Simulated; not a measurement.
Input and command of a calculation (plane waves; scalar-relativistic PAW potentials unless the input names others):

```yaml
crystal:
  lattice:
    - [1.8688094564, 1.0789576427, 6.191305601]
    - [-1.8688094564, 1.0789576427, 6.191305601]
    - [0.0, -2.1579152854, 6.191305601]
  atoms:
    - { symbol: "Y", position: [0.2417994739, 0.2417994739, 0.2417994739] }
    - { symbol: "Y", position: [0.7582005261, 0.7582005261, 0.7582005261] }
    - { symbol: O, position: [0.1212007852, 0.1212007852, 0.1212007852] }
    - { symbol: O, position: [0.8787992148, 0.8787992148, 0.8787992148] }
    - { symbol: F, position: [0.3695825568, 0.3695825568, 0.3695825568] }
    - { symbol: F, position: [0.6304174432, 0.6304174432, 0.6304174432] }
basis:
  ecutwfc: 420
kpoints:
  mp_grid: { grid: [6, 6, 6] }
hamiltonian:
  xc: lda
scf:
  occupations: { method: fixed }
  eigensolver: { kind: davidson }
output:
  forces: true
  eigenvalues: true
  stress: true
```

```bash
dft run input.yaml --threads 2 --pin off --max-ram 7168MiB --backend cpu --events-out ev --progress --plain --runs-dir out
```

Abridged log:
```
Pseudopotentials: kind: paw
Pseudopotential: Y, paw, valence charge 11, recommended cutoff 420 eV (normal)
Pseudopotential: O, paw, valence charge 6, recommended cutoff 420 eV (normal)
Pseudopotential: F, paw, valence charge 7, recommended cutoff 420 eV (normal)
Functional definition: SPW92
davidson cushion auto → on (no smearing: the cushion is to keep the highest requested band from converging to the state above it; pin scf.eigensolver.cushion to override)
Crystal: 6 atoms, lattice volume = 74.904 Å³
Basis set: ecut = 420 eV, 1455 PW (Γ), FFT grids on a1−a3, a2−a3, a3
Bands: 30, of which v1, the nominal top of the filled ones, is band 24 counted from 1 (23 counted from 0)
Symmetry: 12 space group operations
Space group: R-3m (ITA 166), of the structure as read, at distance tolerance 4.2e-5 Å
k-points: 32 of 216
Initial density: superposition of atomic densities (neutral atoms: chi_scale 0, normalization atom), corrected by the library's trained network
Initial wavefunctions: pseudopotential atomic-orbital guess
Functional: x = slater, c = lda
SCF iter   1: F=—  HF=-10202.652462 eV  |F-HF|=—  |Δ(HF+E_count)|=         —  Δρ=1.94e-2  dr2=2.20e-1  ethr=1.77e-3  ⟨swp⟩=6.2  Hψ=4218  notcnv=0
SCF iter   2: F=—  HF=-10202.596954 eV  |F-HF|=—  |Δ(HF+E_count)|=   5.55e-2  Δρ=5.54e-3  dr2=7.20e-3  ethr=1.46e-5  ⟨swp⟩=3.1  Hψ=4798  notcnv=0
SCF iter   3: F=—  HF=-10202.595095 eV  |F-HF|=—  |Δ(HF+E_count)|=   1.86e-3  Δρ=2.47e-3  dr2=2.11e-3  ethr=1.46e-5  ⟨swp⟩=3.0  Hψ=2186  notcnv=0
automatic band count: iteration 3 solves 28 bands in place of 30: the levels show a gap, and the empty bands left out lie too high to hold charge; the band table lists the bands solved (type scf.n_extra_bands for more)
SCF iter   4: F=—  HF=-10202.594764 eV  |F-HF|=—  |Δ(HF+E_count)|=   3.30e-4  Δρ=1.25e-3  dr2=8.28e-4  ethr=4.39e-6  ⟨swp⟩=3.2  Hψ=2135  notcnv=0  defer=1
SCF iter   5: F=—  HF=-10202.594553 eV  |F-HF|=—  |Δ(HF+E_count)|=   2.11e-4  Δρ=2.08e-4  dr2=3.31e-5  ethr=1.72e-6  ⟨swp⟩=3.1  Hψ=2166  notcnv=0  defer=1
SCF iter   6: F=—  HF=-10202.594558 eV  |F-HF|=—  |Δ(HF+E_count)|=   5.45e-6  Δρ=1.19e-4  dr2=7.79e-6  ethr=6.90e-8  ⟨swp⟩=5.4  Hψ=2772  notcnv=0  defer=6
SCF iter   7: F=—  HF=-10202.594557 eV  |F-HF|=—  |Δ(HF+E_count)|=   1.49e-6  Δρ=3.80e-5  dr2=8.51e-7  ethr=1.62e-8  ⟨swp⟩=3.1  Hψ=2127  notcnv=0  defer=1
SCF iter   8: F=-10202.594557 eV  HF=-10202.594557 eV  |F-HF|=7.97e-10  |Δ(HF+E_count)|=   9.77e-8  Δρ=1.97e-6  dr2=3.31e-9  ethr=1.77e-9  ⟨swp⟩=3.8  Hψ=2441  notcnv=0
SCF 1 converged in 8 iterations: F = -10202.594557 eV  dr2 = 3.31e-9
  Residual-converged pass: ⟨swp⟩=3.0  Hψ=2456  notcnv=0  max |occ|·‖R‖ = 6.4e-6 eV (tolerance 6.7e-6 eV) dr2=3.31e-9  dr2_onsite=6.69e-11  max |Δocc| = 0.0e0
SCF converged after 8 iterations
Free energy (F): -10202.594557 eV
Harris-Foulkes:  -10202.594557 eV  (|F-HF|=7.97e-10)
Internal energy: -10202.594557 eV  (E = F + TS)
E sigma→0 (E₀):  -10202.594557 eV
Fermi energy:    8.536711 eV
--- Forces (eV/Å), atoms counted from 1 ---
  atom   1  Y      0.00000000     0.00000000    -0.00009229
  atom   2  Y      0.00000000     0.00000000     0.00009229
  atom   3  O      0.00000000     0.00000000     0.00013303
  atom   4  O      0.00000000     0.00000000    -0.00013303
  atom   5  F      0.00000000     0.00000000    -0.00006355
  atom   6  F      0.00000000     0.00000000     0.00006355
--- Stress (GPa, compression-positive) ---
        0.001743       0.000000       0.000000
        0.000000       0.001743       0.000000
        0.000000       0.000000      -0.003733
  P = ⅓ Tr σ = -0.0001 GPa (-0.001 kbar)
```

Apart from outputs, empty bands and the relaxation, which only the reference makes, the input differs from a reference run on usual settings in scf.eigensolver.kind: not typed → "davidson". The reference, at the same geometry, ended its own course with pressure 0.00 GPa, largest force 0.000 eV/Å, gap on the mesh 4.96 eV. This run converged in 8 SCF iterations with an energy at zero smearing within 0.01 meV/atom of the reference's, pressure 0.00 GPa, largest force 0.000 eV/Å, gap on the mesh 4.96 eV.

It took 1 s on 2 threads of AMD EPYC 9R45 96-Core Processor (Zen 5), on a shared host, peak memory 0.41 GiB.